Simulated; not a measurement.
## Computed properties of InTe

```
In Te
1.0
     3.61000    0.00000    0.00000
     0.00000    3.61000    0.00000
     0.00000    0.00000    3.61000
In Te
1 1
Direct
  0.00000 0.00000 0.00000
  0.50000 0.50000 0.50000
```

Atom numbers follow the list: In1, Te2.

The cell comes from COD entry 1537671, which wasn't checked; take it as a given geometry.

Spin–orbit coupling is left out, though it moves levels of the heavy atoms by tenths of an eV or more.

Levels of theory: DFT, PBE, all-electron LAPW, scalar-relativistic; DFT, PBE, PAW with the program's default frozen-core files, scalar-relativistic.

For LAPW: a Γ-centred 10×10×10 k mesh, Fermi–Dirac smearing of 0.05 eV, basis error target 1 meV/atom, no spin polarisation. PAW takes a cutoff of 420 eV at this cell. The runs share mesh, smearing and spin set-up. Values come from LAPW unless marked.

| Property | Result |
| --- | --- |
| Pressure at this cell | 140.1 kbar |
| Band gap | none: with an odd electron count and no spin polarisation the bands can't all be full, a metal in this set-up (spin order or a larger cell could open a gap) |
| Density of states at the Fermi level (0.2 eV bin) | 1.06 states/eV per cell |
| Löwdin charges (with 0.08 e of the cell spilling out of the atomic basis, so their sizes and signs hang on that basis) | In1 -0.14, Te2 0.22 e |
| Bader charges (from the PAW run) | In1 +0.55, Te2 -0.55 e |
| Volume per atom | 158.7 bohr³ |

Cost: of two timed runs behind this (inputs of 2 atoms), the shorter needed 17 s of wall time and the longer 24 s, on one thread of Arm Neoverse V1. Launch command: `dft run input.yaml --threads 1 --pin off --max-ram 2048MiB --backend cpu --events-out ev --progress --plain --runs-dir out`. The hosts were shared, so the times are rough. The program was a development build.
